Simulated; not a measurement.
Fe:

```
Fe
1.0
     2.41537    0.00000    0.00000
     1.20126    2.35867    0.00000
     0.00726   -0.00016    4.27309
Fe
2
Direct
  0.13700 0.22948 0.25000
  0.86300 0.77052 0.75000
```

This isn't the form of Fe at room conditions, which is bcc.

Base run:

| Property | Result |
| --- | --- |
| Program | unnamed code |
| Functional | LDA |
| Potentials or basis | all-electron LAPW, scalar-relativistic |
| Cutoff | 327 eV (chosen from the basis error) |
| Basis error allowed | 0.001 eV/atom |
| k mesh | 12 × 11 × 6 |
| Occupations | fermi-dirac, width 0.05 eV |
| Spin | collinear spin, ferromagnetic start |
| Starting moments | [3.0, 3.0] μB |

Its results: pressure -20.3 GPa; net moment 4.86 μB per cell; site moments Fe +2.45 μB; largest force 0.082 eV/Å.

Task: The run is repeated on the same cell with these changes: functional from LDA to r2SCAN. What comes out?

Result: Pressure 0.6 GPa; net moment 5.64 μB per cell; site moments Fe +2.93 μB; largest force 0.025 eV/Å.

Wall-clock times with 2 atoms in the input: LDA band structure, 80 s; r2SCAN band structure, 2 min. They ran on 2 threads of Arm Neoverse V2. The times give a sense of scale, and aren't a controlled comparison. The hosts were shared, and the program was a development build.
